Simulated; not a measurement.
## AlSn under strains and displacements

All numbers below come from DFT PBEsol, scalar-relativistic, plane waves, PAW.

Plane waves to 420 eV, a k mesh through Γ of 12×12×12 on the computed 2-atom cell and Gaussian smearing (0.10 eV); no spin polarisation.

Reference cell:

```xyz
2
Lattice="4.1981 0.0000 0.0000 -2.0991 3.6357 0.0000 0.0000 0.0000 3.3068" Properties=species:S:1:pos:R:3 pbc="T T T"
Al    0.0000    0.0000    0.0000
Sn    0.0000    2.4238    1.6534
```

Each variant moves atoms of this cell by the vectors given, if any (Å), and then applies a symmetric strain (tensor components, Cartesian axes). The reference cell isn't relaxed at this level. Energies are per atom at zero smearing, counted from the lowest variant. Pressure is positive in compression.

1. strain (xx yy zz yz xz xy, %) 0.90 0.90 -2.10 0.00 0.00 0.00
2. strain (xx yy zz yz xz xy, %) 6.53 6.53 0.53 0.00 0.00 0.00; moves: Al1 (0.000, 0.000, -0.030); Sn2 (0.000, 0.000, 0.030)
3. no strain; moves: Sn2 (0.343, 0.092, -0.120)
4. strain (xx yy zz yz xz xy, %) 3.05 3.05 -2.95 0.00 0.00 0.00

| variant | ΔE (meV/atom) | P (GPa) | largest force (eV/Å) | gap on mesh (eV) | space group |
| --- | --- | --- | --- | --- | --- |
| 1 | 0.0 | -1.68 | 0.00 | 0 | P-6m2 |
| 2 | ? | ? | ? | ? | ? |
| 3 | 147.4 | 0.50 | 1.80 | 0 | P1 |
| 4 | 11.7 | -2.81 | 0.00 | 0 | P-6m2 |

Task: Give the withheld rows.

Result:
| variant | ΔE (meV/atom) | P (GPa) | largest force (eV/Å) | gap on mesh (eV) | space group |
| --- | --- | --- | --- | --- | --- |
| 2 | 92.2 | -6.05 | 0.02 | 0 | P3m1 |

Run times: 4 timed runs behind this (PBEsol single point; inputs of 2 atoms) needed 4.1 to 33 s of wall time each, on one thread (processor not recorded). Launch command: `dft run input.yaml --threads 1 --pin off --max-ram 1331MiB --backend cpu --events-out ev --progress --plain --runs-dir out`. The program was a development build.
